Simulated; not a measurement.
## HPbBrO — ⁸¹Br nuclear quadrupole resonance

Cell: a computed structure from the Materials Project (it need not be an observed phase), taken as it stands.

Space group Pnma (No. 62); a = 7.5047, b = 4.1485, c = 10.1790 Å.

| site | Wyckoff | site symmetry | x | y | z |
| --- | --- | --- | --- | --- | --- |
| H | 4c | .m. | 0.2981 | 0.2500 | 0.6142 |
| Pb | 4c | .m. | 0.1956 | 0.2500 | 0.9158 |
| Br | 4c | .m. | 0.0544 | 0.7500 | 0.6798 |
| O | 4c | .m. | 0.3777 | 0.2500 | 0.5383 |

One atom of each set is listed.

All values are calculated (DFT, PBE, plane waves and PAW, scalar-relativistic, 420 eV cutoff, Γ-centred 3×5×2 k-points, Fermi–Dirac smearing 0.02 eV), not measured.

⁸¹Br: I = 3/2, Q = 257.9 mb (year-2017 value). Static lattice, zero field.

Q: At which frequencies do the ⁸¹Br NQR lines lie?

A: For I = 3/2 there is one line, ν = (|C_Q|/2)(1 + η²/3)^½.

| site | atoms | V_zz (10²¹ V/m²) | C_Q (MHz) | η | line frequencies (MHz) |
| --- | --- | --- | --- | --- | --- |
| Br | 4 | 4.12 | 25.7 | 0.32 | 13.0 |

Q: And for ⁷⁹Br (I = 3/2, Q = 308.7 mb) on Br?

A: C_Q scales with Q to 30.7 MHz, with lines at 15.6 MHz.

Without spin–orbit coupling the gradients at and beside Pb can be off by some per cent, at some sites by more.

Timing: the run behind this (16 atoms in its input) took 24 s on one thread of Arm Neoverse V2. The command was `dft run input.yaml --threads 1 --pin off --max-ram 2560MiB --backend cpu --events-out ev --progress --plain --runs-dir out`. The host was shared, so the time is rough. The program was a development build.
